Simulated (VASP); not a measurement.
Input of a VASP 6.6.1 run:

INCAR

```
SYSTEM = SiRu
PREC = Accurate
ENCUT = 520
EDIFF = 1E-6
ISMEAR = 0
SIGMA = 0.15
LREAL = .FALSE.
LASPH = .TRUE.
NELM = 100
ALGO = Fast
ISIF = 2
LWAVE = .FALSE.
LCHARG = .FALSE.
GGA = PE
NBANDS = 16
```

Contents of KPOINTS:

```
regular mesh
0
G
  16 16 16
  0 0 0
```

The input POSCAR:

```
SiRu
1.0
    2.9359697289      0.0000000000      0.0000000000
    0.0000000000      2.9359697289      0.0000000000
    0.0000000000      0.0000000000      2.9359697289
Si Ru
1 1
Direct
    0.4168928761      0.4792232190      0.5000000000
    0.0230935349      0.0057733837      0.0000000000
```

Potentials or basis: VASP PAW PBE potentials, release 64 (Si, Ru_pv).

Run with:

```bash
$ cat potpaw_PBE.64/Si/POTCAR potpaw_PBE.64/Ru_pv/POTCAR > POTCAR
$ mpirun -np 1 vasp_std > vasp.out
```

(1) Estimate the pressure.

(2) What does it give for the largest force?

Answers

(1) 9.2 GPa.

(2) 1.823 eV/Å.

Caveat: forces of over 1 eV/Å show positions far from the minimum, so gaps and moduli don't describe the material at rest.

Time and hardware: the PBE single point behind this (2 atoms in its input) needed 1.9 min of wall time on one MPI rank of Intel Xeon 6975P-C (Granite Rapids). The host was shared, so the time is rough.
